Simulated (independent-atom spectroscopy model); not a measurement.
# BaCu₂Se₂: electron backscattering and penetration

Material: BaCu₂Se₂, density 6.518 g/cm³ (from a cell in the Crystallography Open Database). Monte Carlo simulation with 6000 electron tracks, free-atom Dirac elastic cross sections and the Joy-Luo stopping power; no straggling, secondaries or channelling.

Beam tilt 60° from the normal.

```tsv
beam (keV)	backscatter coefficient	mean exit energy / beam energy	depth holding 99 % of tracks (nm)	median deposition depth (nm)	radius holding 90 % of exits (nm)
3	0.51	0.75	67	16	41
15	0.55	0.79	810	210	490
30	0.54	0.80	2600	680	1500
```

Run: 1.3 s of CPU time on 1 thread of Intel(R) Xeon(R) Processor @ 2.60GHz (shared host), peak memory 0.87 GiB.
